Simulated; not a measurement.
## EuGe2

The computed numbers are results of PBE, scalar-relativistic (collinear spin) in a plane-wave PAW code at 420 eV, Γ-centred 10×10×8 mesh, 0.05 eV Gaussian smearing; PAW files: the program's generated set soft_2.

```xyz
3
Lattice="4.4171 0.0000 0.0000 -2.2085 3.8253 0.0000 0.0000 0.0000 4.2146" Properties=species:S:1:pos:R:3 pbc="T T T"
Eu    0.0000    0.0000    0.0000
Ge    2.2085    1.2751    2.1058
Ge    0.0000    2.5502    2.1088
```

The chain of runs began from a structure of the Materials Project database, expanded in volume; all values here are this work's own. Such entries can be computed or ordered models and not known phases.

Magnetic state: ferromagnetic, site spin moments Eu 6.73 μB.

The geometry was relaxed with PBE and stays fixed; the gap of the first row includes a band path, the others are on their meshes. A negative pressure means that the level wants a smaller cell.

```json
{"level": "PBE", "k-mesh": "10×10×8", "gap (eV)": "metal", "P (GPa)": "0.0", "largest spin moment (μB)": "6.73", "f electrons (Löwdin)": "6.79", "rough cost (core-min)": "–"}
{"level": "r²SCAN", "k-mesh": "10×10×8, 500 eV", "gap (eV)": "metal", "P (GPa)": "-0.9", "largest spin moment (μB)": "6.79", "f electrons (Löwdin)": "6.83", "rough cost (core-min)": "2.4"}
```

Give the gap, the largest spin moment and the pressure for LDA (10×10×8).

Gap zero (metallic), pressure -5.1 GPa, largest spin moment 6.72 μB.

What do the gap, the largest spin moment and the pressure become under PBEsol (10×10×8)?

Gap zero (metallic), pressure -3.1 GPa, largest spin moment 6.72 μB.

**Why the levels differ.**

To first order a pressure P at this geometry moves the equilibrium volume by ΔV/V ≈ P/B0, with B0 = 44 GPa from PBE's equation of state: r²SCAN −0.92/43.7 = −2.1 %, about 23.2 Å³/atom; PBEsol −3.13/43.7 = −7.2 %, about 22.0 Å³/atom; LDA −5.06/43.7 = −11.6 %, about 21.0 Å³/atom (from 23.74). These are estimates, not relaxations, and those over 6 % overshoot where the cell shrinks, since it stiffens.

The pressures rise from LDA over PBEsol to PBE. The gradient terms favour an uneven density and so weaken the binding; PBEsol's are smaller than PBE's, and LDA has none.

No row holds spin–orbit coupling, which matters for elements this heavy.

Without a U the 4f levels of Eu lie too near the Fermi level, so their share of the states there, and what hangs on it, is overstated. The run wasn't fully tested for a lower electronic state.

Levels after the first row that show no cost went on from its state.

Pressures are a third of the stress tensor's trace; costs are rough, on shared cores (Arm Neoverse V1).
